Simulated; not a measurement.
MgZn2O3 (P-3m1) from a database of computed structures, relaxed with r2SCAN. The symmetry is P-3m1 (No. 164, trigonal); a = 3.006 Å, c = 7.343 Å in the conventional setting, 9.58 Å³ an atom. Around Mg lie 6 O at 2.10 Å; around Zn lie 6 O at 2.13–2.14 Å; around O lie 3 Mg at 2.10 Å and 3 Zn at 2.14 Å; around O lie 6 Zn at 2.13 Å.

```cif
data_structure
_symmetry_space_group_name_H-M 'P 1'
_symmetry_Int_Tables_number 1
_cell_length_a 3.0057
_cell_length_b 3.0057
_cell_length_c 7.3429
_cell_angle_alpha 90.000
_cell_angle_beta 90.000
_cell_angle_gamma 120.000
_cell_volume 57.45
loop_
_atom_site_label
_atom_site_type_symbol
_atom_site_fract_x
_atom_site_fract_y
_atom_site_fract_z
_atom_site_occupancy
Mg1 Mg 0.00000 0.00000 0.00000 1
Zn1 Zn 0.33333 0.66667 0.66829 1
Zn2 Zn 0.66667 0.33333 0.33171 1
O1 O 0.33333 0.66667 0.16137 1
O2 O 0.66667 0.33333 0.83863 1
O3 O 0.00000 0.00000 0.50000 1
```

4 runs of the program on this cell differ in the functional (and in the settings that go with it). Levels are in eV from each run's valence top; v1 is the last filled band, c1 the first empty one.

Run A, mean stress 0.0 GPa (compression positive):
```tsv
point	v2	v1	c1	c2
Γ	0.00	0.00	2.62	6.38
M	-0.72	-0.33	6.20	7.85
K	-1.08	-0.54	8.31	8.31
A	-0.11	-0.11	3.89	4.96
```

Run B, mean stress +0.4 GPa (compression positive):
```tsv
point	v2	v1	c1	c2
Γ	0.00	0.00	4.48	8.38
M	-0.86	-0.39	8.28	9.73
K	-1.15	-0.63	10.51	10.51
A	-0.11	-0.11	5.81	6.85
```

Run C, mean stress +0.5 GPa (compression positive):
```tsv
point	v2	v1	c1	c2
Γ	0.00	0.00	3.76	7.62
M	-0.85	-0.38	7.53	8.97
K	-1.14	-0.62	9.75	9.75
A	-0.11	-0.11	5.08	6.11
```

Run D, mean stress +7.2 GPa (compression positive):
```tsv
point	v2	v1	c1	c2
Γ	0.00	0.00	1.97	5.66
M	-0.72	-0.32	5.40	7.07
K	-1.06	-0.53	7.49	7.49
A	-0.10	-0.10	3.31	4.24
```

Q: Match the runs to PBE, r2SCAN, HSE06, PBE0.

A: A is r2SCAN, B is PBE0, C is HSE06, D is PBE. In order of the gap: PBE 1.97, r2SCAN 2.62, HSE06 3.76, PBE0 4.48 eV. The stress vanishes for r2SCAN, which relaxed the cell.

The values are computed, spin-unpolarised, and not measurements.

The program warns that its thresholds are loose for a hybrid's stress.

The meshes of the hybrids are coarse, so their gaps aren't converged to the digits shown.

Wall time of the runs with 6 atoms in the input: PBE band structure, 3 s; r2SCAN single point, 4.9 s; PBE relaxation, 11 s; r2SCAN relaxation, 18 s; PBE0 single point, 31 s; HSE06 single point, 31 s. They ran on 4 threads of Arm Neoverse V1. Launch command: `dft run input.yaml --threads 4 --pin off --max-ram 6451MiB --backend cpu --events-out ev --progress --plain --runs-dir out`. This isn't a like-for-like benchmark. The hosts were shared, so the times are rough. The program was a development build.
